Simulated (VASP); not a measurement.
# NiSb2 (Pnnm) in VASP: single point with PBE

Aim: the single point of NiSb2 with PBE.

Program: VASP 6.6.1. These are calculated values, not measurements. Logs are shortened: lines on timing, memory, paths and dates and some standing lists are left out, and cuts for length are marked.

## (1) The structure

Symmetry: Pnnm, No. 58, orthorhombic system. The conventional cell has a = 5.271 Å, b = 6.300 Å, c = 3.814 Å, α = 90.00°, β = 90.00°, γ = 90.00°. Ni (site symmetry 2/m) has 6 Sb at 2.54 to 2.58 Å as nearest neighbours. Around Sb (site symmetry m) lie 3 Ni at 2.54 to 2.58 Å and 1 Sb at 2.88 Å.

The cell comes from a database or a generator and needn't be the stable form of this composition.

## (2) Single point, PBE

The input, INCAR:

```
SYSTEM = NiSb2
PREC = Accurate
ENCUT = 520
EDIFF = 1E-6
ISMEAR = 0
SIGMA = 0.1
LREAL = .False.
LASPH = .True.
NELM = 100
ALGO = Fast
ISIF = 2
LWAVE = .False.
LCHARG = .False.
GGA = PE
NBANDS = 29
```

The input, KPOINTS:

```
Automatic mesh
0
Gamma
  4 4 4
  0 0 0
```

The input, POSCAR:

```
NiSb2
1.0
    5.2707780000      0.0000000000      0.0000000000
    0.0000000000      6.2996610000      0.0000000000
    0.0000000000      0.0000000000      3.8137740000
Ni Sb
2 4
Direct
    0.0000000000      0.0000000000      0.0000000000
    0.5000000000      0.5000000000      0.5000000000
    0.2163000000      0.3599160000      0.0000000000
    0.7837000000      0.6400840000      0.0000000000
    0.7163000000      0.1400840000      0.5000000000
    0.2837000000      0.8599160000      0.5000000000
```

Potentials or basis: VASP PAW PBE potentials, release 64 (Ni, Sb).

Run with:

```sh
$ cat potpaw_PBE.64/Ni/POTCAR potpaw_PBE.64/Sb/POTCAR > POTCAR
$ mpirun -np 1 vasp_std > vasp.out
```

OUTCAR:

```text
SYSTEM = NiSb2
   PREC = Accurate
   ENCUT = 520
   EDIFF = 1E-6
   ISMEAR = 0
   LREAL = .False.
   LASPH = .True.
   NELM = 100
   ISIF = 2
   GGA = PE

 ion  position               nearest neighbor table
   1  0.000  0.000  0.000-   3 2.54   4 2.54   5 2.58   6 2.58   5 2.58   6 2.58
   2  0.500  0.500  0.500-   5 2.54   6 2.54   3 2.58   4 2.58   3 2.58   4 2.58
   3  0.216  0.360  0.000-   1 2.54   2 2.58   2 2.58   4 2.88   4 3.47   5 3.54   5 3.54   5 3.54
                             5 3.54   6 3.70   6 3.70   6 3.70   6 3.70
   4  0.784  0.640  0.000-   1 2.54   2 2.58   2 2.58   3 2.88   3 3.47   6 3.54   6 3.54   6 3.54
                             6 3.54   5 3.70   5 3.70   5 3.70   5 3.70
   5  0.716  0.140  0.500-   2 2.54   1 2.58   1 2.58   6 2.88   6 3.47   3 3.54   3 3.54   3 3.54
                             3 3.54   4 3.70   4 3.70   4 3.70   4 3.70
   6  0.284  0.860  0.500-   2 2.54   1 2.58   1 2.58   5 2.88   5 3.47   4 3.54   4 3.54   4 3.54
                             4 3.54   3 3.70   3 3.70   3 3.70   3 3.70

  LATTYP: Found a simple orthorhombic cell.
 ALAT       =     3.8137740000
 B/A-ratio  =     1.3820373205
 C/A-ratio  =     1.6518181203

  Lattice vectors:

 A1 = (   0.0000000000,   0.0000000000,   3.8137740000)
 A2 = (   5.2707780000,   0.0000000000,   0.0000000000)
 A3 = (   0.0000000000,   6.2996610000,   0.0000000000)

Analysis of symmetry for initial positions (statically):
=====================================================================
 Subroutine PRICEL returns:
 Original cell was already a primitive cell.

 Routine SETGRP: Setting up the symmetry group for a
 simple orthorhombic supercell.

 Subroutine GETGRP returns: Found  8 space group operations
 (whereof  4 operations were pure point group operations)
 out of a pool of  8 trial point group operations.

The static configuration has the point symmetry C_2h.
 The point group associated with its full space group is D_2h.

Analysis of symmetry for dynamics (positions and initial velocities):
=====================================================================
 Subroutine PRICEL returns:
 Original cell was already a primitive cell.

 Routine SETGRP: Setting up the symmetry group for a
 simple orthorhombic supercell.

 Subroutine GETGRP returns: Found  8 space group operations
 (whereof  4 operations were pure point group operations)
 out of a pool of  8 trial point group operations.

The dynamic configuration has the point symmetry C_2h.
 The point group associated with its full space group is D_2h.

 Subroutine INISYM returns: Found  8 space group operations
 (whereof  4 operations are pure point group operations),
 and found     1 'primitive' translations

----------------------------------------------------------------------------------------

                                     Primitive cell

  volume of cell :     126.6330

  direct lattice vectors                    reciprocal lattice vectors
     5.270778000  0.000000000  0.000000000     0.189725312  0.000000000  0.000000000
     0.000000000  6.299661000  0.000000000     0.000000000  0.158738700  0.000000000
     0.000000000  0.000000000  3.813774000     0.000000000  0.000000000  0.262207462

  length of vectors
     5.270778000  6.299661000  3.813774000     0.189725312  0.158738700  0.262207462

  position of ions in fractional coordinates (direct lattice)
     0.000000000  0.000000000  0.000000000
     0.500000000  0.500000000  0.500000000
     0.216300000  0.359916000  0.000000000
     0.783700000  0.640084000  0.000000000
     0.716300000  0.140084000  0.500000000
     0.283700000  0.859916000  0.500000000

  ion indices of the primitive-cell ions
   primitive index   ion index
                 1           1
                 2           2
                 3           3
                 4           4
                 5           5
                 6           6

----------------------------------------------------------------------------------------

 KPOINTS: Automatic mesh

Automatic generation of k-mesh.
 Grid dimensions read from file:
 generate k-points for:    4    4    4

 Generating k-lattice:

  Cartesian coordinates                     Fractional coordinates (reciprocal lattice)
     0.047431328  0.000000000  0.000000000     0.250000000  0.000000000  0.000000000
     0.000000000  0.039684675  0.000000000     0.000000000  0.250000000  0.000000000
     0.000000000  0.000000000  0.065551865     0.000000000  0.000000000  0.250000000

  Length of vectors
     0.047431328  0.039684675  0.065551865

  Shift w.r.t. Gamma in fractional coordinates (k-lattice)
     0.000000000  0.000000000  0.000000000

 Subroutine IBZKPT returns following result:
 ===========================================

 Found     27 irreducible k-points:

 Following reciprocal coordinates:
            Coordinates               Weight
  0.000000  0.000000  0.000000      1.000000
  0.250000  0.000000  0.000000      2.000000
  0.500000  0.000000  0.000000      1.000000
  0.000000  0.250000  0.000000      2.000000
  0.250000  0.250000  0.000000      4.000000
  0.500000  0.250000  0.000000      2.000000
[... 16 lines left out ...]
  0.250000  0.250000  0.500000      4.000000
  0.500000  0.250000  0.500000      2.000000
 [... further k-points ...]
   k-points           NKPTS =     27   k-points in BZ     NKDIM =     27   number of bands    NBANDS=     29
   number of dos      NEDOS =    301   number of ions     NIONS =      6
   total plane-waves  NPLWV =  53760
   dimension x,y,z NGX =    40 NGY =   48 NGZ =   28
   dimension x,y,z NGXF=    80 NGYF=   96 NGZF=   56
   ions per type =               2   4
   NGX,Y,Z   is equivalent  to a cutoff of  12.62, 12.67, 12.21 a.u.
   NGXF,Y,Z  is equivalent  to a cutoff of  25.23, 25.33, 24.41 a.u.
 SYSTEM =  NiSb2
   PREC   = accura    normal or accurate (medium, high low for compatibility)
   ISTART =      0    job   : 0-new  1-cont  2-samecut
   ICHARG =      2    charge: 1-file 2-atom 10-const
   ISPIN  =      1    spin polarized calculation?
   LNONCOLLINEAR =      F non collinear calculations
   LSORBIT =      F    spin-orbit coupling
   LASPH  =      T    aspherical Exc in radial PAW
   ENCUT  =  520.0 eV  38.22 Ry    6.18 a.u.   9.80 11.71  7.09*2*pi/ulx,y,z
   NELM   =    100;   NELMIN=  2; NELMDL= -5     # of ELM steps
   EDIFF  = 0.1E-05   stopping-criterion for ELM
   LREAL  =      F    real-space projection
   EDIFFG = 0.1E-04   stopping-criterion for IOM
   NSW    =      0    number of steps for IOM
   IBRION =     -1    ionic relax: 0-MD 1-quasi-New 2-CG
   NFREE  =      0    steps in history (QN), initial steepest desc. (CG)
   ISIF   =      2    stress and relaxation
   ISYM   =      2    0-nonsym 1-usesym 2-fastsym
   POTIM  = 0.5000    time-step for ionic-motion
   TEBEG  =    0.0;   TEEND  =   0.0 temperature during run
   PSTRESS=    0.0 pullay stress
   NELECT =      40.0000    total number of electrons
   NUPDOWN=      -1.0000    fix difference up-down
   EMIN   =  10.00;   EMAX   =-10.00  energy-range for DOS
   EFERMI =   0.00;   METHOD = LEGACY
   ISMEAR =     0;   SIGMA  =   0.10  broadening in eV -4-tet -1-fermi 0-gaus
   EFERMI_NEDOS =   21; number of points for ismear=-14 and -15
   IALGO  =     68    algorithm
   IMIX   =      4    mixing-type and parameters
     AMIX     =   0.40;   BMIX     =  1.00
     AMIX_MAG =   1.60;   BMIX_MAG =  1.00
  volume/ion in A,a.u.               =      21.11       142.43
  Fermi-wavevector in a.u.,A,eV,Ry     =   1.114926  2.106904 16.912845  1.243059
  Thomas-Fermi vector in A             =   2.251525
   LORBIT       =      0    0 simple, 1 ext, 2 COOP (PROOUT), +10 PAW based schemes
   GGA     = PE    functional components
   LHFCALC =     F    Hartree Fock is set to
   AEXX    =    0.0000 exact exchange contribution
   IVDW    =     0    specifies the selected vdW correction
   LEPSILON=     F    determine dielectric tensor
   LRPA    =     F    only Hartree local field effects (RPA)
 non-spin polarized calculation
 RMM-DIIS sequential band-by-band and
 Gauss-broadening in eV      SIGMA  =   0.10
  energy-cutoff  :      520.00
  volume of cell :      126.63
 maximum number of plane-waves:      3440
 NGX is ok and might be reduce to    40
   NGX = 19   NGY = 23   NGZ = 15

 number of electron      39.9999985 magnetization

 Free energy of the ion-electron system (eV)
  ---------------------------------------------------
  ext. energy  EPLUGINS =         0.00000000
  ---------------------------------------------------
  free energy    TOTEN  =       -28.66188695 eV

  energy without entropy =      -28.64676348  energy(sigma->0) =      -28.65432522

 E-fermi :   8.8783     XC(G=0): -10.7329

 val. band max:        8.8771455829   @ k =   0.0000   0.2500   0.0000
 cond. band min:       8.9214063813   @ k =   0.5000   0.0000   0.2500
 fundamental gap:      0.0442607984
 Fermi energy:         8.8783162368

 k-point     1 :       0.0000    0.0000    0.0000
  band No.  band energies     occupation
      1      -3.8673      2.00000
      2      -0.7861      2.00000
      3      -0.3999      2.00000
      4       0.5909      2.00000
      5       2.8105      2.00000
      6       4.2104      2.00000
[... 21 lines left out ...]
     28      14.1175      0.00000
     29      14.8817      0.00000

 k-point     2 :       0.2500    0.0000    0.0000
  band No.  band energies     occupation
      1      -3.5298      2.00000
      2      -1.0400      2.00000
      3      -0.3845      2.00000
      4      -0.2701      2.00000
      5       3.5053      2.00000
      6       3.9042      2.00000
[... 21 lines left out ...]
     28      13.4024      0.00000
     29      14.3467      0.00000

 k-point     3 :       0.5000    0.0000    0.0000
  band No.  band energies     occupation
      1      -2.5334      2.00000
      2      -2.5334      2.00000
      3      -0.1759      2.00000
      4      -0.1759      2.00000
      5       3.0261      2.00000
      6       3.0261      2.00000
[... 638 lines left out ...]
      5       3.2274      2.00000
      6       3.3225      2.00000
[... 21 lines left out ...]
     28      14.1960      0.00000
     29      14.4161      0.00000

 k-point    24 :       0.5000    0.2500    0.5000
  band No.  band energies     occupation
      1      -1.0713      2.00000
      2      -1.0713      2.00000
      3      -0.0985      2.00000
      4      -0.0985      2.00000
      5       3.4584      2.00000
      6       3.4584      2.00000
[... 21 lines left out ...]
     28      14.6927      0.00000
     29      15.3296      0.00000

 [... further k-points ...]

------------------------ aborting loop because EDIFF is reached ----------------------------------------

  FORCE on cell =-STRESS in cart. coord.  units (eV):
  Direction    XX          YY          ZZ          XY          YZ          ZX
  --------------------------------------------------------------------------------------
  -------------------------------------------------------------------------------------
  Total        1.4384091      2.5867431      1.3661982      0.0000000      0.0000000      0.0000000
  in kB       18.1989428     32.7278164     17.2853200      0.0000000      0.0000000      0.0000000
  external PRESSURE =      22.7373597 kB  Pullay stress =       0.0000000 kB

 VOLUME and BASIS-vectors are now :
 -----------------------------------------------------------------------------
  energy-cutoff  :      520.00
  volume of cell :      126.63
      direct lattice vectors                 reciprocal lattice vectors
     5.270778000  0.000000000  0.000000000     0.189725312  0.000000000  0.000000000
     0.000000000  6.299661000  0.000000000     0.000000000  0.158738700  0.000000000
     0.000000000  0.000000000  3.813774000     0.000000000  0.000000000  0.262207462

 POSITION                                       TOTAL-FORCE (eV/Angst)
 -----------------------------------------------------------------------------------
      0.00000      0.00000      0.00000         0.000000      0.000000      0.000000
      2.63539      3.14983      1.90689         0.000000      0.000000      0.000000
      1.14007      2.26735      0.00000         0.072459     -0.003382      0.000000
      4.13071      4.03231      0.00000        -0.072459      0.003382     -0.000000
      3.77546      0.88248      1.90689         0.072459      0.003382      0.000000
      1.49532      5.41718      1.90689        -0.072459     -0.003382     -0.000000
 -----------------------------------------------------------------------------------
    total drift:                                0.000000      0.000000     -0.000000

  FREE ENERGIE OF THE ION-ELECTRON SYSTEM (eV)
  ---------------------------------------------------
  free  energy   TOTEN  =       -28.6618869527 eV

  energy  without entropy=      -28.6467634793  energy(sigma->0) =      -28.65432522
```

Wall time 2 min (1 thread of Intel Xeon Platinum 8375C at 2.90GHz (Ice Lake), shared host); peak memory 0.27 GiB.

What came out:

```
Free energy            : -28.6619 eV
Pressure               : 2.3 GPa
Largest force          : 0.073 eV/Å
Band gap on the k mesh : none (metal or under the smearing width)
```

Forces in eV/Å, atoms in the order of the input:
```
Ni   0.000  0.000  0.000
Ni   0.000  0.000  0.000
Sb   0.072 -0.003  0.000
Sb  -0.072  0.003  0.000
Sb   0.072  0.003  0.000
Sb  -0.072 -0.003  0.000
```

Caveat: the k mesh is coarse (spacing up to 0.41 Å⁻¹), so the values aren't converged. Spin-orbit coupling is left out, which matters for the levels of Sb.
